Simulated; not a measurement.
The cell is COD entry 1523309, as deposited and not checked against the literature; nothing was relaxed.

Input and log of a run on YGa2: DFT, PBE, all-electron LAPW, scalar-relativistic.

Command: `dft run input.yaml --threads 1 --pin off --max-ram 4096MiB --backend cpu --events-out ev --progress --plain --runs-dir out` The run took 68 s on 1 thread of Intel(R) Xeon(R) Platinum 8488C (Sapphire Rapids), with other jobs on the host, peak memory 0.78 GiB.

```yaml
crystal:
  lattice:
    - [4.2109987116, 0.0, 0.0]
    - [-2.1054993558, 3.6468318596, 0.0]
    - [0.0, 0.0, 4.112]
  atoms:
    - { symbol: "Y", position: [0.0, 0.0, 0.0] }
    - { symbol: Ga, position: [0.3333333333, 0.6666666667, 0.5] }
    - { symbol: Ga, position: [0.6666666667, 0.3333333333, 0.5] }
kpoints:
  mp_grid: { grid: [11, 11, 10] }
  band_path:
    path:
      - [0.0, 0.0, 0.0]
      - [0.5, 0.0, 0.0]
      - [0.3333333333, 0.3333333333, 0.0]
      - [0.0, 0.0, 0.0]
      - [0.0, 0.0, 0.5]
      - [0.5, 0.0, 0.5]
      - [0.3333333333, 0.3333333333, 0.5]
      - [0.0, 0.0, 0.5]
      - [0.5, 0.0, 0.5]
    npoints: 14
scf:
  occupations: { method: fermi_dirac, width: 0.03 }
hamiltonian:
  xc: pbe
  pseudopotentials: { kind: all_electron, lapw: { basis_error: 0.001 } }
output:
  forces: true
  stress: true
  eigenvalues: true
  populations: true
  dos: { projected: true, de: 0.2, e_range: [-14, 8] }
```

What the program printed:

```
Y: projections on atomic orbitals take those of the free atom 1s2 2s2 2p6 3s2 3p6 3d10 4s2 4p6 4d1 5s2, of charge +0.00 (hamiltonian.pseudopotentials.projection_atoms)
Ga: projections on atomic orbitals take those of the free atom 1s2 2s2 2p6 3s2 3p6 3d10 4s2 4p1, of charge +0.00 (hamiltonian.pseudopotentials.projection_atoms)
LAPW: plane waves up to 9.273 Å⁻¹, error target 1.0e-3 eV per atom; small_component_spin mean_spin; Ga in spheres of 1.216 Å, 21 of its electrons in bands, Dirac shells []; Y in spheres of 1.216 Å, 29 of its electrons in bands, Dirac shells []
Engine: dft
Pseudopotentials: kind: all_electron
Pseudopotential: Y, LAPW, valence charge 29, Koelling and Harmon's equation, gaussian nucleus
Pseudopotential: Ga, LAPW, valence charge 21, Koelling and Harmon's equation, gaussian nucleus
Functional definition: PBE
  parameter kappa = 0.804
  parameter beta = 0.06672455060314922
  exchange = pbe_x(kappa = kappa, mu = beta*pi^2/3)
  correlation = pbe_c(beta = beta)
Crystal: 3 atoms, lattice volume = 63.147 Å³
Basis set: ecut = 327.63094473829216 eV, 877 PW (Γ), exchange–correlation at level 2
Bands: 43, of which v1, the nominal top of the filled ones, is band 36 counted from 1 (35 counted from 0)
Symmetry: 24 space group operations
Space group: P6/mmm (ITA 191), of the structure as read, at distance tolerance 4.0e-5 Å
k-points: 96 of 1210
Non-local potential: Y, projectors of the file, none
Non-local potential: Ga, projectors of the file, none
Initial density: superposition of atomic densities (chi_scale 0.1, normalization cell, long waves kept (reshape's long-wave potential 0.00 eV rms))
Initial wavefunctions: plane waves of lowest kinetic energy (no species holds an atomic orbital)
Functional: x = pbe(κ = 0.804, μ = 0.2195149727645171), c = pbe(β = 0.06672455060314922)
iter 1 solved again at ethr=5.53e-4 eV; its pass at ethr=1.00e-1 eV (dr2=3.92e-1 eV) is discarded
SCF iter   1: F=—  HF=-197921.230483 eV  |F-HF|=—  |Δ(HF+E_count)|=         —  Δρ=1.99e-2  dr2=3.93e-1  ethr=5.53e-4  ⟨swp⟩=2.7  Hψ=25470  notcnv=0
preconditioner: auto → Kerker (q_TF=auto, 2.782 Å⁻¹)  [metal: Δε(μ)=0.009 eV  Ē_g=16.841 eV  σ=0.030 eV  W_gap=0.07  n_scr=20 (ndim 8)  ℏωp=27.6 eV  f_vac=0.000  D(μ)=1.39/eV (n_scr^D=8)]
SCF iter   2: F=—  HF=-197921.105435 eV  |F-HF|=—  |Δ(HF+E_count)|=   1.25e-1  Δρ=1.44e-2  dr2=3.04e-1  ethr=5.53e-4  ⟨swp⟩=2.0  Hψ=12137  notcnv=0  defer=1
SCF iter   3: F=—  HF=-197921.046617 eV  |F-HF|=—  |Δ(HF+E_count)|=   5.88e-2  Δρ=1.05e-2  dr2=1.55e-1  ethr=4.29e-4  ⟨swp⟩=2.0  Hψ=12120  notcnv=0
SCF iter   4: F=—  HF=-197921.015491 eV  |F-HF|=—  |Δ(HF+E_count)|=   3.11e-2  Δρ=3.77e-3  dr2=2.55e-2  ethr=2.18e-4  ⟨swp⟩=2.0  Hψ=11860  notcnv=0
iter 5 solved again at ethr=3.23e-7 eV; its pass at ethr=3.59e-5 eV (dr2=2.29e-4 eV) is discarded
SCF iter   5: F=—  HF=-197921.010504 eV  |F-HF|=—  |Δ(HF+E_count)|=   4.99e-3  Δρ=6.11e-4  dr2=2.32e-4  ethr=3.23e-7  ⟨swp⟩=2.5  Hψ=20677  notcnv=0
SCF iter   6: F=—  HF=-197921.010075 eV  |F-HF|=—  |Δ(HF+E_count)|=   4.28e-4  Δρ=2.95e-4  dr2=9.39e-5  ethr=3.23e-7  ⟨swp⟩=2.9  Hψ=11529  notcnv=0
SCF iter   7: F=—  HF=-197921.009987 eV  |F-HF|=—  |Δ(HF+E_count)|=   8.84e-5  Δρ=1.63e-4  dr2=2.37e-5  ethr=1.32e-7  ⟨swp⟩=2.0  Hψ=11399  notcnv=0
SCF iter   8: F=—  HF=-197921.009984 eV  |F-HF|=—  |Δ(HF+E_count)|=   2.65e-6  Δρ=2.24e-5  dr2=4.63e-7  ethr=3.34e-8  ⟨swp⟩=2.4  Hψ=11437  notcnv=0
SCF iter   9: F=-197921.009984 eV  HF=-197921.009984 eV  |F-HF|=2.76e-9  |Δ(HF+E_count)|=   7.89e-8  Δρ=1.03e-5  dr2=8.93e-8  ethr=6.53e-10  ⟨swp⟩=2.8  Hψ=11511  notcnv=0
SCF 1 converged in 9 iterations: F = -197921.009984 eV  dr2 = 8.93e-8
NSCF: frozen V_eff on 113 k-points
SCF converged after 9 iterations
Free energy (F): -197921.009984 eV
Harris-Foulkes:  -197921.009984 eV  (|F-HF|=2.76e-9)
Internal energy: -197921.006292 eV  (E = F + TS)
E sigma→0 (E₀):  -197921.008138 eV
Entropy (-TS):   -0.003692 eV (-1.231 meV/atom)
Fermi energy:    12.615690 eV
--- Per-component energies (eV) ---
  E_band       = -5222.561099
  E_kinetic    = 202881.700724
  E_xc         = -7105.979044
  E_electrostatic = -393696.727973  (all electrons and nuclei)
  E_smearing   = -0.003692  (= −TS)
  E_closure    = 0.000000  (closes the sum)
  E_atoms      = -197908.621017  (free atoms, spherical and without spin; not in F)
  Σ components = -197921.009984   (vs F -197921.009984, Δ=0.00e0)
  Basis errors (estimates in eV, not in F): energy 3.2e-4 per atom: plane waves 3.0e-4 (1.7e-4 summed), levels above the bands 1.0e-74, relativity 8.1e-8, radial functions 1.9e-5, core shells 1.7e-11; eigenvalues (radial functions only) 5.8e-6; not estimated: angular momenta, meshes, grids; target (lapw.basis_error) 1.0e-3; muffin-tin radii Ga 1.216 Å, Y 1.216 Å
--- Forces (eV/Å), atoms counted from 1 ---
  atom   1  Y      0.00000000     0.00000000     0.00000000
  atom   2  Ga    -0.00000000     0.00000000     0.00000000
  atom   3  Ga     0.00000000     0.00000000     0.00000000
  max |Σ_I F_I| component: 6.94e-18 eV/Å
--- Stress (GPa, compression-positive) ---
        0.302603       0.000000       0.000000
        0.000000       0.302603       0.000000
        0.000000       0.000000       0.343107
  P = ⅓ Tr σ = 0.3161 GPa (3.161 kbar)
--- Band table (eV; the first three rows and the last of 96) ---
  k-point 0: bands = ["-350.8093", "-268.5164", "-268.5161", "-268.5161", "-133.1265", "-133.1238", "-133.1238", "-133.1218", "-133.1218", "-130.7928", "-130.7887", "-81.5356", "-81.5356", "-81.5127", "-81.5127", "-81.5042", "-81.5003", "-30.0115", "-10.0252", "-9.9502", "-9.9502", "-2.1309", "-2.0514", "-2.0514", "-2.0033", "-2.0033", "-1.8623", "-1.8623", "-1.7387", "-1.7387", "-1.6875", "2.8531", "11.7728", "11.7728", "12.4456", "12.5628", "13.7575", "15.5914", "15.5914", "16.4196", "16.4196", "17.3670", "17.5499"]
  k-point 1: bands = ["-350.8093", "-268.5164", "-268.5161", "-268.5161", "-133.1265", "-133.1238", "-133.1238", "-133.1218", "-133.1218", "-130.7928", "-130.7887", "-81.5356", "-81.5356", "-81.5127", "-81.5127", "-81.5042", "-81.5003", "-30.0111", "-10.0356", "-9.9493", "-9.9493", "-2.1291", "-2.0513", "-2.0513", "-2.0044", "-2.0044", "-1.8634", "-1.8634", "-1.7379", "-1.7379", "-1.6859", "2.9338", "11.4455", "11.8562", "11.8562", "13.3583", "13.8272", "15.0074", "15.0074", "17.1716", "17.1716", "17.2493", "17.2493"]
  k-point 2: bands = ["-350.8093", "-268.5164", "-268.5161", "-268.5161", "-133.1265", "-133.1238", "-133.1238", "-133.1218", "-133.1218", "-130.7928", "-130.7887", "-81.5356", "-81.5356", "-81.5127", "-81.5127", "-81.5042", "-81.5003", "-30.0101", "-10.0628", "-9.9470", "-9.9470", "-2.1244", "-2.0511", "-2.0511", "-2.0072", "-2.0072", "-1.8663", "-1.8663", "-1.7360", "-1.7360", "-1.6818", "3.1610", "10.3159", "12.1033", "12.1033", "14.0317", "14.1000", "14.3161", "14.3161", "16.5227", "16.5227", "18.3628", "18.3628"]
  k-point 95: bands = ["-350.8093", "-268.5164", "-268.5161", "-268.5161", "-133.1265", "-133.1238", "-133.1238", "-133.1218", "-133.1218", "-130.7910", "-130.7905", "-81.5375", "-81.5256", "-81.5227", "-81.5108", "-81.5024", "-81.5020", "-30.0017", "-10.1028", "-10.0153", "-9.9977", "-2.3276", "-2.1292", "-2.0979", "-2.0658", "-1.8954", "-1.8567", "-1.7170", "-1.7028", "-1.6917", "-1.5209", "5.9188", "6.5523", "9.9368", "11.2427", "11.3354", "15.5715", "16.1004", "16.6564", "16.7973", "17.0899", "17.7156", "19.6938"]
--- Löwdin populations: 3 sites ---
  site symbol       q [e]
     0      Y     38.2679
     1     Ga     31.3512
     2     Ga     31.3512
  spilling = 0.000295 (of n_electrons = 101.000000)
```

Spin polarisation is left out, and whether a magnetic state lies lower isn't shown here.
